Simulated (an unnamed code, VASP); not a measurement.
## Two plane-wave programs on MgTe

```
Te Mg
1.0
     4.26975    0.00000    0.00000
    -2.13488    3.69771    0.00000
     0.00000    0.00000    6.95241
Te Mg
2 2
Direct
  0.66667 0.33333 0.75000
  0.33333 0.66667 0.25000
  0.00000 0.00000 0.00000
  0.00000 0.00000 0.50000
```

Change from the starting cell: volume scaled by 1.04.

Alike in both runs: task single point; functional PBE; k mesh 7 × 7 × 4; occupations fermi-dirac, width 0.05 eV; no spin polarisation.

|  | VASP | unnamed code |
| --- | --- | --- |
| version | VASP 6.6.1 | unnamed code |
| potentials or method | VASP PAW PBE potentials, release 64 (Te, Mg) | unnamed-code PAW |
| plane-wave cutoff (eV) | 520 | 420 |
| valence electrons in the cell | 16 | 52 |

|  | VASP | unnamed code | unnamed code less VASP |
| --- | --- | --- | --- |
| gap on the k mesh at the Fermi level (eV) | 1.03 | 1.06 | +0.024 |
| least direct gap on the mesh (eV) | 1.62 | 1.64 | +0.014 |
| pressure (GPa) | -1.3 | -1.2 | +0.07 |
| largest component of the traceless stress (GPa) | 0.12 | 0.10 | -0.026 |

The two sets of potentials don't hold the same shells in valence.

Caveats: spin-orbit coupling is left out, which moves the levels of the heavy elements; an odd mesh through Γ misses points on the zone boundary, where band edges often lie (VASP); odd divisions of the mesh miss points on the zone boundary, where band edges often lie, so the gap on the mesh can be too wide (unnamed code).

Run times:

|  | VASP | unnamed code |
| --- | --- | --- |
| wall time | not given | 2.3 s |
| run on | 1 core | 2 threads |
| processor | Intel Xeon Platinum 8488C (Sapphire Rapids) | AMD EPYC 7B13 (Zen 3) |
| launch command | `mpirun -np 1 vasp_std > vasp.out` | `dft run input.yaml --threads 2 --pin off --max-ram 5120MiB --backend cpu --events-out ev --progress --plain --runs-dir out` |

Each time is that of a single run on a shared host, so it is rough. A time includes anything else that the run computed. The unnamed code was a development build.
